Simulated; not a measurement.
## CaF2 with Mg replacing Ca: Gradients around a point defect

Defect: Mg replacing Ca, neutral cell, 24 atoms; a supercell of CaF2 (fluorite type, Fm-3m) built from a measured structure from the Crystallography Open Database (COD), with the ions relaxed around the defect (PBE).

```cif
data_Ca7MgF16
_symmetry_space_group_name_H-M 'Fm-3m'
_symmetry_Int_Tables_number 225
_cell_length_a 10.9240
_cell_length_b 10.9240
_cell_length_c 10.9240
_cell_angle_alpha 90.000
_cell_angle_beta 90.000
_cell_angle_gamma 90.000
loop_
_atom_site_label
_atom_site_type_symbol
_atom_site_symmetry_multiplicity
_atom_site_Wyckoff_symbol
_atom_site_fract_x
_atom_site_fract_y
_atom_site_fract_z
Mg Mg 4 a 0.0000 0.0000 0.0000
Ca2 Ca 24 d 0.2500 0.2500 0.0000
Ca8 Ca 4 b 0.5000 0.5000 0.5000
F9 F 32 f 0.1200 0.1200 0.1200
F12 F 32 f 0.6261 0.3739 0.3739
```

One atom of each set is listed; the run and its k-mesh use a cell of 24 atoms with edges of 7.72, 7.72, 7.72 Å.

Computed with an electronic-structure code: DFT, PBE, plane waves and PAW, scalar-relativistic, 420 eV cutoff, Γ-centred 3×3×3 k-points, Fermi–Dirac smearing 0.01 eV.

C_Q = eQV_zz/h, which is 24.18 MHz for Q = 1 b and V_zz = 10²¹ V/m²; η = (V_xx − V_yy)/V_zz.

Moments used: Q(25Mg) = 199.4 mb; Q(43Ca) = -40.80 mb. A dash for C_Q marks nuclei without such a moment.

Problem. What gradients do the nuclei at and around the defect feel?

Solution. The run is not spin-polarised.

| site | atoms alike | distance (Å) | V_zz (10²¹ V/m²) | η | C_Q (MHz) |
| --- | --- | --- | --- | --- | --- |
| Mg | 1 | 0.00 | 0.00 | – | 0 |
| F9 | 8 | 2.27 | 1.74 | 0.00 | – |
| Ca2 | 6 | 3.86 | 0.47 | 0.06 | -0.464 |
| F12 | 8 | 4.53 | 0.37 | 0.00 | – |
| Ca8 | 1 | 5.46 | 0.00 | – | 0 |

In the pure host every site is cubic and has no gradient, so all of these come from the defect and its images.

The impurity has 8 F at 2.27 Å.

The defect repeats with the cell of 24 atoms, so it feels its images. Ca2, F12 and Ca8 lie about as near to a second image as to the first, so V_zz and η there (zeros too) aren't those beside a lone defect. The relaxation keeps the site symmetry m-3m of the start, so the impurity can't leave its site; a start off the site could end lower.

Timing: the run behind this (24 atoms in its input) needed 40 s (wall time) on one thread of Arm Neoverse V1, with a peak memory of 0.63 GiB. Command: `dft run input.yaml --threads 1 --pin off --max-ram 3072MiB --backend cpu --events-out ev --progress --plain --runs-dir out`. The machine was shared with other jobs. The program was a development build.
